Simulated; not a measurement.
The calculation used an electronic-structure code, DFT PBE, scalar-relativistic, plane waves, PAW. Cutoff 420 eV, Γ-centred meshes of about 0.25 Å⁻¹ or finer for metals and 0.3 Å⁻¹ for insulators (2π included), Gaussian smearing. Collinear spin where magnetic atoms keep a moment.

These are static total energies at zero pressure.

Two forms of MnAs were relaxed alike.

A. (ferromagnetic moments up to 2.9 μB)

Space group P6_3/mmc (No. 194). a = 3.656 Å, b = 3.656 Å, c = 5.502 Å, α = 90.00°, β = 90.00°, γ = 120.00°
```csv
atom,site,symmetry,x,y,z
Mn,2a,-3m.,0.0000,0.0000,0.5000
As,2d,-6m2,0.3333,0.6667,0.7500
```

B. (ferromagnetic moments up to 3.6 μB)

Space group Fm-3m (No. 225). a = 5.167 Å, b = 5.167 Å, c = 5.167 Å, α = 90.00°, β = 90.00°, γ = 90.00°
```tsv
atom	site	symmetry	x	y	z
Mn	4a	m-3m	0.0000	0.0000	0.0000
As	4b	m-3m	0.5000	0.0000	0.0000
```

Question: Which would you expect to be lower, and how large is the difference?

Answer: A is lower, by 149 meV/atom. A has the nickel arsenide type, space group P6_3/mmc (No. 194), 15.9 Å³/atom and no gap on its mesh; B has the rock salt type, space group Fm-3m (No. 225), 17.2 Å³/atom and no gap. Counting As atoms around Mn (those within 1.25 times the shortest such distance or 1.15 times the sum of covalent radii), A and B both have Mn 6. The denser one is the lower, and pressure would at first widen the difference. Both come from trial cells of a structure search. A has the structure into which a cell as deposited in COD relaxes.

The magnetic state reached may not be the lowest. Cells relaxed within their symmetry can be saddle points. Some structure types and database cells were kept out of the candidates from the start, so a known form may be missing.

Cost: 6 of the runs behind this (PBE cell relaxation; inputs of 2 to 4 atoms) took 93 s to 6.9 min of wall time each (median 3.9 min), on one thread of Intel Xeon at 2.5 GHz (Skylake/Cascade Lake). Launch command: `dft run input.yaml --threads 1 --pin off --max-ram 2560MiB --backend cpu --events-out ev --progress --plain --runs-dir out`. The hosts were shared, and the program was a development build.
